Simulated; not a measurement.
A plane-wave DFT run (scalar-relativistic PAW potentials unless the input names others): input and command.

```yaml
crystal:
  lattice:
    - [1.98396954, 0.0, 0.0]
    - [0.0, 1.98396954, 0.0]
    - [0.0, 0.0, 1.98396954]
  atoms:
    - { symbol: Cu, position: [0.5, 0.0, 0.0] }
    - { symbol: Cu, position: [0.0, 0.5, 0.0] }
    - { symbol: Cu, position: [0.0, 0.0, 0.5] }
    - { symbol: "N", position: [0.0, 0.0, 0.0] }
basis:
  ecutwfc: 420
kpoints:
  mp_grid: { grid: [10, 10, 10] }
hamiltonian:
  xc: pbe
scf:
  occupations: { method: gaussian, width: 0.01 }
  max_iter: 60
output:
  forces: true
  eigenvalues: true
  stress: true
```

```bash
dft run input.yaml --threads 1 --pin off --max-ram 2560MiB --backend cpu --events-out ev --progress --plain --runs-dir out
```

Abridged log:
```
Basis set: ecut = 420 eV, 147 PW (Γ), exchange–correlation on 30×30×30 points (8 copies of the dense FFT grid, shifted against one another)
Bands: 38, of which v1, the nominal top of the filled ones, is band 31 counted from 1 (30 counted from 0)
Symmetry: 48 space group operations
k-points: 56 of 1000
SCF iter   1: F=—  HF=-20794.505755 eV  |F-HF|=—  |Δ(HF+E_count)|=         —  Δρ=4.83e0  dr2=7.38e2  ethr=1.77e-3  ⟨swp⟩=14.5  Hψ=17799  notcnv=0
SCF iter   2: F=—  HF=-19975.806651 eV  |F-HF|=—  |Δ(HF+E_count)|=    8.19e2  Δρ=1.98e0  dr2=1.26e2  ethr=1.77e-3  ⟨swp⟩=19.6  Hψ=24382  notcnv=0  defer=260
SCF iter   3: F=—  HF=-19866.298107 eV  |F-HF|=—  |Δ(HF+E_count)|=    1.10e2  Δρ=5.52e-1  dr2=8.18e0  ethr=1.77e-3  ⟨swp⟩=15.0  Hψ=15474  notcnv=0  defer=175
SCF iter   4: F=—  HF=-19857.197200 eV  |F-HF|=—  |Δ(HF+E_count)|=    9.10e0  Δρ=9.11e-2  dr2=2.23e-1  ethr=1.77e-3  ⟨swp⟩=9.5  Hψ=9383  notcnv=0  defer=136
SCF iter   5: F=—  HF=-19857.101804 eV  |F-HF|=—  |Δ(HF+E_count)|=   9.54e-2  Δρ=4.61e-2  dr2=5.62e-2  ethr=3.60e-4  ⟨swp⟩=8.5  Hψ=7382  notcnv=0  defer=155
SCF iter   6: F=—  HF=-19857.092229 eV  |F-HF|=—  |Δ(HF+E_count)|=   9.58e-3  Δρ=6.21e-3  dr2=4.33e-4  ethr=9.07e-5  ⟨swp⟩=6.7  Hψ=6610  notcnv=0  defer=138
SCF iter   7: F=—  HF=-19857.093504 eV  |F-HF|=—  |Δ(HF+E_count)|=   1.28e-3  Δρ=7.78e-4  dr2=6.40e-6  ethr=6.98e-7  ⟨swp⟩=6.5  Hψ=8613  notcnv=0  defer=86
automatic band count: iteration 7 solves 37 bands in place of 38: the levels show a gap, and the empty bands left out lie too high to hold charge; the band table lists the bands solved (type scf.n_extra_bands for more)
SCF iter   8: F=—  HF=-19857.094232 eV  |F-HF|=—  |Δ(HF+E_count)|=   7.27e-4  Δρ=1.42e-4  dr2=7.68e-7  ethr=1.03e-8  ⟨swp⟩=7.3  Hψ=8159  notcnv=0  defer=82
SCF iter   9: F=-19857.094231 eV  HF=-19857.094231 eV  |F-HF|=2.32e-8  |Δ(HF+E_count)|=   2.42e-7  Δρ=2.05e-5  dr2=1.50e-8  ethr=1.61e-10  ⟨swp⟩=32.0  Hψ=31129  notcnv=0
Error: refused after 9 iterations: one_centre_occupation = 3.93e0 (threshold 2.00e0); read on the Cu atom at site 2 (counted from 0), in its partial waves of l = 1. The loop had accepted its state. The figure is how many electrons the atom's PAW partial-wave expansion lays in one spin orbital inside its sphere. Of a state that the partial waves describe, at an atom whose sphere does not reach far into another's, it is at most what a level can hold: about one, and more with the corrected tetrahedra; the threshold leaves room over one. Most likely the run has filled a ghost state, a level that t ...
```

Problem. The run was meant for a cell not far from equilibrium. Find the fault.

Solution. The fault is a lattice far too small (lattice vectors times 0.529). Setting it back cures it. The SCF loop closed, but the program refused the state that it reached. A reference run of the cell with lattice vectors 3.7492 0.0000 0.0000; 0.0000 3.7492 0.0000; 0.0000 0.0000 3.7492 Å and the atoms in their places converged with pressure 8.35 GPa, largest force 0.000 eV/Å, gap on the mesh 0.02 eV.

It took 4.6 s on 1 thread of Arm Neoverse V2 (shared host), peak memory 0.33 GiB.